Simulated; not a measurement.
# Two states of MnPtF6

```yaml
crystal:
  lattice:
    - [2.52851, 1.45984, 4.71260]
    - [-2.52851, 1.45984, 4.71260]
    - [0.00000, -2.91967, 4.71260]
  atoms:
    - { symbol: F, position: [0.23900, 0.64900, 0.87200] }
    - { symbol: F, position: [0.87200, 0.23900, 0.64900] }
    - { symbol: F, position: [0.64900, 0.87200, 0.23900] }
    - { symbol: F, position: [0.76100, 0.35100, 0.12800] }
    - { symbol: F, position: [0.12800, 0.76100, 0.35100] }
    - { symbol: F, position: [0.35100, 0.12800, 0.76100] }
    - { symbol: Pt, position: [0.00000, 0.00000, 0.00000] }
    - { symbol: Mn, position: [0.50000, 0.50000, 0.50000] }
```

Level: r2SCAN, with U_eff = 4.77 eV on Mn d (all-electron-ortho-atomic projectors); 500 eV; 4×4×4 Γ-centred mesh; fermi-dirac occupations (width 0.1 eV); the program, fixed geometry.

State A: no moments (no spin polarisation). State B: Mn8 up (collinear spin).

Problem. Compare the two self-consistent states.

Solution. State B is lower by 677.1 meV an atom at zero smearing; in free energy at this smearing B lies -668.6 meV an atom from A.

```
state  free energy (meV/atom)  largest moment in a small sphere (μB)  net moment (μB/cell)  gap on mesh (eV)  pressure (GPa)  largest force (eV/Å)
    A                   668.6                                   0.00                  0.00             metal             7.1                  1.86
    B                     0.0                                   4.19                  5.00              3.00            14.2                  1.19
```

Origin: a database entry at a rescaled volume. Caveats: no spin-orbit coupling, which can shift this gap by tenths of an eV; atoms or cell far from equilibrium; odd electron count without spin polarisation, so a magnetic state may lie lower; the Fermi level lies in a narrow band between gaps, which spin or distortion may split; the k mesh is coarse if the cell is a metal.

Timing: of two timed runs behind this (inputs of 8 atoms), the shorter took 64 s of wall time and the longer 82 s, on one thread (processor not recorded). The program was a development build.
